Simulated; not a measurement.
Ge:

```
Ge
1.0
     0.00000    2.82891    2.82891
     2.82891    0.00000    2.82891
     2.82891    2.82891    0.00000
Ge
2
Cartesian
  4.2434 4.2434 4.2434
  2.8289 2.8289 2.8289
```

Base run:

- Program: an electronic-structure code
- Functional: r2SCAN
- Potentials or basis: all-electron LAPW, scalar-relativistic
- Cutoff: 316 eV
- Density cutoff: 1265 eV
- Basis error allowed: 0.001 eV/atom
- k mesh: 8 × 8 × 8
- Occupations: fermi-dirac, width 0.05 eV
- Spin: no spin polarisation

Its results: pressure 0.7 GPa.

**Question.** After a change of settings the same cell gave: pressure -1.3 GPa. Which change was it?
A. functional from r2SCAN to PBE; occupations from fermi-dirac, width 0.05 eV to gaussian, width 0.018 eV
B. functional from r2SCAN to PBE
C. functional from r2SCAN to LDA
D. functional from r2SCAN to PBEsol; potentials or basis from all-electron LAPW, scalar-relativistic to all-electron LAPW, inner shells corrected to Dirac's equation

**Answer.** C.

Not every run made on this cell is shown here.

Cost: 8 timed runs behind this (inputs of 2 atoms) needed 2.3 to 17 s of wall time each (median 13 s), on one thread of various AMD EPYC and Arm Neoverse processors. The hosts were shared, so the times are rough. The program was a development build.
